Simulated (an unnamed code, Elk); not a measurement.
FeNi: computed DOS

```yaml
crystal:
  lattice:
    - [2.53300, 0.00000, 0.00000]
    - [0.00000, 2.53300, 0.00000]
    - [0.00000, 0.00000, 3.58200]
  atoms:
    - { symbol: Fe, position: [0.00000, 0.00000, 0.00000] }
    - { symbol: Ni, position: [0.50000, 0.50000, 0.50000] }
```

Conventional cell: a = 2.533 Å, b = 2.533 Å, c = 3.582 Å, α = 90.00°, β = 90.00°, γ = 90.00°. Fe (atom 1) has 8 Ni at 2.53 Å and 4 Fe at 2.53 Å as nearest neighbours. Around Ni (atom 2) lie 8 Fe at 2.53 Å and 4 Ni at 2.53 Å.

The geometry is COD entry 9010017, unchecked; take it as a test cell.

Runs of this kind can end on a higher state of the open shell or of the magnetic order, so this needn't be the ground state of the method.

These are results of DFT, PBE, all-electron APW+lo, Dirac cores, scalar-relativistic bands in Elk 11.2.3 with local patches, not measurements.

The runs use a Γ-centred 11×11×8 k mesh, Fermi–Dirac smearing of 0.0816 eV, R·Kmax = 8 on the mean sphere radius, lmax = 10, spin-polarised from start moments Fe1 up, Ni2 up, ending with a cell moment of 3.26 μB; the unnamed code's LAPW agrees with Elk's plain run of this crystal in finding no gap and within 0.2 μB a magnetic atom in the moment (where the two part, Elk's levels and gaps are left out).

States per eV and cell, averaged over 0.6 eV, from -9.0 to 6.4 eV, with energies (bin centres) from the Fermi level; empty bins are left out. The partial columns, the largest 3 alone, are parts inside the muffin-tin spheres by angular momentum, or the part between the spheres (interstitial), summed over atoms of an element and both spins.

| E (eV) | spin-up | spin-down | Ni d | Fe d | interstitial |
| --- | --- | --- | --- | --- | --- |
| -8.8 | 0.01 | 0.01 | 0.00 | 0.00 | 0.01 |
| -8.2 | 0.05 | 0.04 | 0.00 | 0.00 | 0.05 |
| -7.6 | 0.08 | 0.07 | 0.00 | 0.00 | 0.08 |
| -7.1 | 0.11 | 0.10 | 0.00 | 0.00 | 0.10 |
| -6.5 | 0.15 | 0.13 | 0.01 | 0.01 | 0.13 |
| -5.9 | 0.21 | 0.16 | 0.02 | 0.02 | 0.17 |
| -5.3 | 0.44 | 0.20 | 0.07 | 0.12 | 0.24 |
| -4.8 | 1.01 | 0.29 | 0.26 | 0.39 | 0.38 |
| -4.2 | 1.66 | 0.57 | 0.69 | 0.76 | 0.50 |
| -3.6 | 1.78 | 0.92 | 0.99 | 0.98 | 0.50 |
| -3.0 | 2.14 | 1.48 | 1.62 | 1.24 | 0.54 |
| -2.4 | 2.89 | 1.71 | 2.40 | 1.46 | 0.53 |
| -1.9 | 2.53 | 1.86 | 2.41 | 1.39 | 0.41 |
| -1.3 | 2.49 | 2.34 | 2.85 | 1.47 | 0.35 |
| -0.7 | 2.38 | 1.97 | 2.22 | 1.73 | 0.26 |
| -0.1 | 0.53 | 1.19 | 0.63 | 0.84 | 0.15 |
| 0.5 | 0.33 | 1.48 | 0.65 | 0.91 | 0.15 |
| 1.0 | 0.26 | 1.97 | 0.50 | 1.46 | 0.16 |
| 1.6 | 0.26 | 1.89 | 0.36 | 1.50 | 0.16 |
| 2.2 | 0.27 | 0.57 | 0.14 | 0.44 | 0.13 |
| 2.8 | 0.26 | 0.31 | 0.10 | 0.21 | 0.13 |
| 3.3 | 0.24 | 0.32 | 0.08 | 0.19 | 0.14 |
| 3.9 | 0.21 | 0.34 | 0.07 | 0.18 | 0.15 |
| 4.5 | 0.18 | 0.27 | 0.06 | 0.12 | 0.13 |
| 5.1 | 0.14 | 0.23 | 0.05 | 0.09 | 0.11 |
| 5.7 | 0.12 | 0.18 | 0.04 | 0.07 | 0.09 |
| 6.2 | 0.21 | 0.10 | 0.04 | 0.06 | 0.09 |

**Question.** Which of the resolved shells contributes most within 0.3 eV of the Fermi level?

**Answer.** Fe d, with 48 % of all states there; Ni d follows with 37 %.

**Question.** Where is the centre of the filled Ni d states between -15 eV and the top of the filled states?

**Answer.** -2.05 eV from the Fermi level.

Wall times with 2 atoms in the input: unnamed code, 2.2 min on one thread (processor not recorded). The times give a sense of scale. Some hosts were shared, so the times are rough. The unnamed code was a development build.
